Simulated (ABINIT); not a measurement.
# BeTe (P1) in ABINIT: convergence with k mesh

Aim: find how far k mesh must go before the results for BeTe settle, at PBEsol. This setting moves, with any that are tied to it; all else stays.

All numbers are computed with ABINIT 10.8.3 (patched build); they aren't measurements. Logs are shortened: lines on timing, memory, paths and dates and some standing lists are left out, and cuts for length are marked. The log counts tension as positive stress, the text compression.

## Step 1: The cell of the first run

The typed cell holds 2 atoms: a = 3.917 Å, b = 3.917 Å, c = 3.917 Å, α = 60.00°, β = 60.00°, γ = 60.00°.

The cell isn't the ideal one: atoms moved at random, drawn with an rms of 0.05 Å.

## Step 2: With k mesh 1 × 1 × 1

File run.abi:

```
# Pseudopotentials
pp_dirpath "./"
pseudos "Te.upf, Be.upf"

# Structure
acell 7.4027593915 7.4027593915 7.4027593915
rprim
     0.0000000000     0.7071067812     0.7071067812
     0.7071067812     0.0000000000     0.7071067812
     0.7071067812     0.7071067812     0.0000000000
ntypat 2
znucl 52 4
natom 2
typat 1 2
xcart
     7.8004716661     7.7778793856     7.9136738577
    -0.0595533771     0.0361654463    -0.0436665441
chkprim 0
chksymtnons 0
tolsym 1.0e-6

# Plane-wave basis
ecut 1442.203471 eV

# k points
kptopt 1
ngkpt 1 1 1
nshiftk 1
shiftk 0.0 0.0 0.0

# Exchange and correlation
ixc -116133

# Bands and occupations
nband 18
occopt 4
tsmear 0.00183747

# SCF cycle
nstep 100
tolvrs 1.0e-10

# Output
iomode 3
prtwf 0
prtden 0
prteig 0
prtebands 0
enunit 2
```

Potentials or basis: PseudoDojo NC SR PBEsol v0.4 stringent.

Started as:

```bash
> abinit run.abi > log 2>&1
```

run.abo:

```text
.Version 10.8.3 of ABINIT
 Symmetries : space group P1 (#  1); Bravais aP (primitive triclinic)
================================================================================
 Values of the parameters that define the memory need of the present run
     intxc =       0    ionmov =       0      iscf =       7    lmnmax =       6
     lnmax =       6     mgfft =      50  mpssoang =       3    mqgrid =    3001
     natom =       2  nloc_mem =       1    nspden =       1   nspinor =       1
    nsppol =       1      nsym =       1    n1xccc =    2501    ntypat =       2
    occopt =       4   xclevel =       2
       mpw =        2605          nfft =      125000          nkpt =           1
================================================================================
================================================================================

--------------------------------------------------------------------------------
------------- Echo of variables that govern the present computation ------------
--------------------------------------------------------------------------------
 -outvars: echo values of preprocessed input variables --------
            acell      7.4027593915E+00  7.4027593915E+00  7.4027593915E+00 Bohr
              amu      1.27600000E+02  9.01218200E+00
          chkprim           0
      chksymtnons           0
             ecut      5.30000000E+01 Hartree
           enunit           2
              ixc     -116133
         kptrlatt        1    0    0      0    1    0      0    0    1
          kptrlen      7.40275939E+00
            natom           2
            nband          18
            ngfft          50      50      50
             nkpt           1
            nstep         100
             nsym           1
           ntypat           2
           occopt           4
           prtden           0
        prtebands           0
           prteig           0
            prtwf           0
            rprim      0.0000000000E+00  7.0710678120E-01  7.0710678120E-01
                       7.0710678120E-01  0.0000000000E+00  7.0710678120E-01
                       7.0710678120E-01  7.0710678120E-01  0.0000000000E+00
          spgroup           1
           tolsym      1.00000000E-06
           tolvrs      1.00000000E-10
           tsmear      1.83747000E-03 Hartree
            typat      1  2
           xangst      4.1278318372E+00  4.1158765172E+00  4.1877358572E+00
                      -3.1514289972E-02  1.9137929991E-02 -2.3107340001E-02
            xcart      7.8004716661E+00  7.7778793856E+00  7.9136738577E+00
                      -5.9553377100E-02  3.6165446300E-02 -4.3666544100E-02
             xred      7.5375099999E-01  7.5806699998E-01  7.3212499998E-01
                       4.9719999965E-03 -1.3314000002E-02  1.9370000048E-03
            znucl       52.00000    4.00000

================================================================================

 chkinp: Checking input parameters for consistency.

[... 92 lines left out ...]
 ------------------------------------------------
 Atom  Sphere_radius  Integrated_density
    1        2.00000         20.23707333
    2        2.00000          2.99524018
================================================================================

 ----iterations are completed or convergence reached----

 Mean square residual over all n,k,spin=   71.280E-16; max=  30.311E-15
 reduced coordinates (array xred) for    2 atoms
       0.753750999990      0.758066999984      0.732124999984
       0.004971999996     -0.013314000002      0.001937000005
 rms dE/dt=  2.0698E-02; max dE/dt=  3.4503E-02; dE/dt below (all hartree)
    1      -0.000673476988     -0.009722230703     -0.034499572134
    2       0.000675350499      0.009719474217      0.034502835143

 cartesian coordinates (angstrom) at end:
    1      4.12783183719431     4.11587651721949     4.18773585717266
    2     -0.03151428997225     0.01913792999111    -0.02310734000093

 cartesian forces (hartree/bohr) at end:
    1      0.00415964258530     0.00243142265439    -0.00230258352671
    2     -0.00415964258530    -0.00243142265439     0.00230258352671
 frms,max,avg= 3.0830901E-03 4.1596426E-03   6.529E-08 -3.770E-07  1.980E-07 h/b

 cartesian forces (eV/Angstrom) at end:
    1      0.21389742184356     0.12502877988245    -0.11840360556059
    2     -0.21389742184356    -0.12502877988245     0.11840360556059
 frms,max,avg= 1.5853887E-01 2.1389742E-01   3.357E-06 -1.938E-05  1.018E-05 e/A
 length scales=  7.402759391500  7.402759391500  7.402759391500 bohr
              =  3.917371565122  3.917371565122  3.917371565122 angstroms
 Fermi (or HOMO) energy (hartree) =   0.33319   Average Vxc (hartree)=  -0.34541
 Eigenvalues (hartree) for nkpt=   1  k points:
 kpt#   1, nband= 18, wtk=  1.00000, kpt=  0.0000  0.0000  0.0000 (reduced coord)
  -5.50456   -3.67286   -3.67191   -3.67067   -3.44916   -1.00937   -1.00906   -1.00777
  -1.00698   -1.00693   -0.19677    0.25476    0.26511    0.27563    0.37373    0.37951
   0.38669    0.41500
      occupation numbers for kpt#   1
   2.00000    2.00000    2.00000    2.00000    2.00000    2.00000    2.00000    2.00000
   2.00000    2.00000    2.00000    2.00000    2.00000    2.00000    0.00000    0.00000
   0.00000    0.00000
 Fermi (or HOMO) energy (eV) =   9.06660   Average Vxc (eV)=  -9.39914
 Eigenvalues (   eV  ) for nkpt=   1  k points:
 kpt#   1, nband= 18, wtk=  1.00000, kpt=  0.0000  0.0000  0.0000 (reduced coord)
-149.78676  -99.94356  -99.91778  -99.88407  -93.85635  -27.46630  -27.45789  -27.42283
 -27.40127  -27.40005   -5.35426    6.93232    7.21412    7.50021   10.16982   10.32707
  10.52225   11.29280

--- !EnergyTerms
iteration_state     : {dtset: 1, }
comment             : Components of total free energy in Hartree
kinetic             :  1.05119410979627E+02
hartree             :  1.05211671062646E+02
xc                  : -3.92811315992394E+01
Ewald energy        : -1.36968657923250E+02
psp_core            :  3.21750732680081E+00
local_psp           : -3.05423621862590E+02
non_local_psp       : -2.63027006411335E+01
internal            : -2.94427522657141E+02
'-kT*entropy'       :  8.46169652962710E-16
total_energy        : -2.94427522657141E+02
total_energy_eV     : -8.01178104047078E+03
band_energy         : -4.88210676964956E+01
...

 Cartesian components of stress tensor (hartree/bohr^3)
  sigma(1 1)= -2.26464280E-03  sigma(3 2)=  2.59579692E-05
  sigma(2 2)= -2.27382398E-03  sigma(3 1)=  5.56863644E-06
  sigma(3 3)= -2.27307571E-03  sigma(2 1)= -5.03135422E-06

-Cartesian components of stress tensor (GPa)         [Pressure=  6.6801E+01 GPa]
- sigma(1 1)= -6.66280914E+01  sigma(3 2)=  7.63709822E-01
- sigma(2 2)= -6.68982112E+01  sigma(3 1)=  1.63834940E-01
- sigma(3 3)= -6.68761964E+01  sigma(2 1)= -1.48027552E-01

== END DATASET(S) ==============================================================
================================================================================

 -outvars: echo values of variables after computation  --------
            acell      7.4027593915E+00  7.4027593915E+00  7.4027593915E+00 Bohr
           etotal     -2.9442752266E+02
            fcart      4.1596425853E-03  2.4314226544E-03 -2.3025835267E-03
                      -4.1596425853E-03 -2.4314226544E-03  2.3025835267E-03
            rprim      0.0000000000E+00  7.0710678120E-01  7.0710678120E-01
                       7.0710678120E-01  0.0000000000E+00  7.0710678120E-01
                       7.0710678120E-01  7.0710678120E-01  0.0000000000E+00
           strten     -2.2646427957E-03 -2.2738239803E-03 -2.2730757134E-03
                       2.5957969223E-05  5.5686364353E-06 -5.0313542155E-06
           xangst      4.1278318372E+00  4.1158765172E+00  4.1877358572E+00
                      -3.1514289972E-02  1.9137929991E-02 -2.3107340001E-02
             xred      7.5375099999E-01  7.5806699998E-01  7.3212499998E-01
                       4.9719999965E-03 -1.3314000002E-02  1.9370000048E-03
 Calculation completed.
```

It took 3.9 s on 1 thread of Arm Neoverse V2, shared host; peak memory 0.09 GiB.

What came out:

- Free energy: -8011.7810 eV
- Pressure: 66.8 GPa
- Largest force: 0.275 eV/Å
- Band gap on the k mesh: 2.67 eV, direct
- Valence electrons inside the program's atomic spheres: Te 20.24; Be 3.00

## Step 3: With k mesh 2 × 2 × 2

Changes to run.abi since step 2:

```diff
@@ -26,3 +26,3 @@
 kptopt 1
-ngkpt 1 1 1
+ngkpt 2 2 2
 nshiftk 1
```

Potentials or basis: PseudoDojo NC SR PBEsol v0.4 stringent.

Started as:

```bash
> abinit run.abi > log 2>&1
```

Run time: 14 s. Hardware: 1 thread of Arm Neoverse V2, shared host; peak memory 0.09 GiB.

It converged, with:

- Free energy: -8025.8974 eV
- Pressure: 11.0 GPa
- Largest force: 0.650 eV/Å
- Band gap on the k mesh: 1.36 eV, indirect (least direct gap 3.04 eV)
- Valence electrons inside the program's atomic spheres: Te 20.04; Be 3.06

## Step 4: With k mesh 3 × 3 × 3

Changes to run.abi since step 3:

```diff
@@ -26,3 +26,3 @@
 kptopt 1
-ngkpt 2 2 2
+ngkpt 3 3 3
 nshiftk 1
```

Started as:

```bash
> abinit run.abi > log 2>&1
```

Run time: 37 s. Hardware: 1 thread of Arm Neoverse V2, shared host; peak memory 0.11 GiB.

It converged, with:

- Free energy: -8027.3876 eV
- Pressure: 4.4 GPa
- Largest force: 0.622 eV/Å
- Band gap on the k mesh: 1.81 eV, indirect (least direct gap 3.15 eV)
- Valence electrons inside the program's atomic spheres: Te 20.01; Be 3.07

## Step 5: With k mesh 4 × 4 × 4

Changes to run.abi since step 4:

```diff
@@ -26,3 +26,3 @@
 kptopt 1
-ngkpt 3 3 3
+ngkpt 4 4 4
 nshiftk 1
```

Started as:

```bash
> abinit run.abi > log 2>&1
```

Wall time 86 s (1 thread of Arm Neoverse V2, shared host); peak memory 0.13 GiB.

The run converged. Its results:

- Free energy: -8027.6583 eV
- Pressure: 3.1 GPa
- Largest force: 0.611 eV/Å
- Band gap on the k mesh: 1.47 eV, indirect (least direct gap 3.18 eV)
- Valence electrons inside the program's atomic spheres: Te 20.00; Be 3.07

## Step 6: With k mesh 5 × 5 × 5

Changes to run.abi since step 5:

```diff
@@ -26,3 +26,3 @@
 kptopt 1
-ngkpt 4 4 4
+ngkpt 5 5 5
 nshiftk 1
```

Potentials or basis: PseudoDojo NC SR PBEsol v0.4 stringent.

Started as:

```bash
> abinit run.abi > log 2>&1
```

It took 2.7 min on 1 thread of Arm Neoverse V2, shared host; peak memory 0.18 GiB.

It converged, with:

```
Free energy                                           : -8027.7224 eV
Pressure                                              : 2.7 GPa
Largest force                                         : 0.607 eV/Å
Band gap on the k mesh                                : 1.63 eV, indirect (least direct gap 3.19 eV)
Valence electrons inside the program's atomic spheres : Te 19.99; Be 3.07
```

## Step 7: With k mesh 6 × 6 × 6

Changes to run.abi since step 6:

```diff
@@ -26,3 +26,3 @@
 kptopt 1
-ngkpt 5 5 5
+ngkpt 6 6 6
 nshiftk 1
```

Started as:

```bash
> abinit run.abi > log 2>&1
```

Run time: 5.2 min. Hardware: 1 thread of Arm Neoverse V2, shared host; peak memory 0.24 GiB.

It converged, with:

- Free energy: -8027.7397 eV
- Pressure: 2.6 GPa
- Largest force: 0.606 eV/Å
- Band gap on the k mesh: 1.49 eV, indirect (least direct gap 3.19 eV)
- Valence electrons inside the program's atomic spheres: Te 19.99; Be 3.07

## Step 8: Result

| k mesh | energy less the tightest run (meV/atom) | pressure (GPa) | largest force (eV/Å) | gap on the mesh (eV) | SCF cycles | CPU time (s) | peak memory (GiB) |
| --- | --- | --- | --- | --- | --- | --- | --- |
| 1 × 1 × 1 | 7979.33 | 66.80 | 0.275 | 2.670 | 13 | 3.8 | 0.09 |
| 2 × 2 × 2 | 921.13 | 10.99 | 0.650 | 1.355 | 11 | 14 | 0.09 |
| 3 × 3 × 3 | 176.06 | 4.40 | 0.622 | 1.815 | 10 | 37 | 0.11 |
| 4 × 4 × 4 | 40.71 | 3.05 | 0.611 | 1.473 | 10 | 86 | 0.13 |
| 5 × 5 × 5 | 8.67 | 2.69 | 0.607 | 1.625 | 10 | 160 | 0.18 |
| 6 × 6 × 6 | 0.00 | 2.58 | 0.606 | 1.486 | 11 | 310 | 0.24 |

Against the tightest run, the largest force stays within 0.005 eV/Å from 5 × 5 × 5 on. Not settled before the last step: the energy (to 1 meV/atom), the pressure (to 0.1 GPa), the gap on the mesh (to 0.01 eV). Meshes of other sizes hit other points, so gaps and Fermi surfaces needn't settle smoothly. The tightest run that finished is the yardstick and may itself not be fully converged.

Caveats: spin-orbit coupling is left out, which moves the levels of the heavy elements.
